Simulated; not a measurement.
# Calculated ¹⁸¹Ta nuclear quadrupole resonance for Ta2O5

Cell: an entry of the Crystallography Open Database (COD), its atoms then relaxed with PBE in this cell.

```
CELL_PARAMETERS angstrom
3.67700 0.00000 0.00000
0.00000 6.21700 0.00000
0.00000 0.00000 7.79400
ATOMIC_POSITIONS crystal
Ta 0.50000 0.50000 0.50000
Ta 0.50000 0.50000 0.00000
Ta 0.00000 0.00000 0.50000
Ta 0.00000 0.00000 0.00000
O 0.99858 0.67797 0.50000
O 0.00142 0.32203 0.50000
O 0.00142 0.67797 0.00000
O 0.99858 0.32203 0.00000
O 0.50000 0.50000 0.75000
O 0.50000 0.50000 0.25000
O 0.50000 0.00000 0.50000
O 0.50000 0.00000 0.00000
O 0.00000 0.00000 0.75000
O 0.00000 0.00000 0.25000
```

Atom numbers follow the list; atoms alike are taken as one site, whose name carries the number of the first.

Method: Kohn–Sham DFT, PBE, plane waves and PAW, scalar-relativistic, 420 eV cutoff, Γ-centred 7×4×3 k-points, Fermi–Dirac smearing 0.02 eV.

¹⁸¹Ta: I = 7/2, Q = 3170 mb (year-2017 value). Static lattice, zero field.

Task: At which frequencies do the ¹⁸¹Ta NQR lines lie?

Result: For I = 7/2 and η = 0 the lines are |C_Q|/14 times 1, 2 and 3; η shifts the lowest up most. At large η the states mix, and weaker lines appear at sums of the main ones; lines under 5 % of the strongest are left out.

```csv
site,atoms,V_zz (10²¹ V/m²),C_Q (MHz),η,line frequencies (MHz)
Ta1,"1, 2",72.4,5549,0.74,"720.6, 853.7, 1119, 1574"
Ta3,"3, 4",47.9,3671,0.96,"490.0, 680.6, 709.0"
```

At this cell the PBE pressure is 8 GPa (principal stresses up to 16 GPa in size), so it isn't the equilibrium cell of PBE. The entry's cell may itself be off. This high-symmetry form of Ta2O5 is unstable when cold, to bending of the straight metal–oxygen–metal chains of this idealised model. The symmetry of the cell holds that distortion back, wholly or in part, and it would change the field gradients, the more the larger the distortion. Without spin–orbit coupling the gradients at and beside Ta can be off by some per cent, at some sites by more. With these PAW files V_zz is typically within 2 to 3 % of all-electron values, but misses above 10 % occur on Ta. With a gap of 0.4 eV on this mesh, the gradients can still move by some per cent as the k-mesh gets denser.

Cost: the run behind this (14 atoms in its input) took 17 s (wall time) on 4 threads of Arm Neoverse V1, with a peak memory of 0.74 GiB. Command: `dft run input.yaml --threads 4 --pin off --max-ram 8192MiB --backend cpu --events-out ev --progress --plain --runs-dir out`. The host was shared, so the time is rough. The program was a development build.
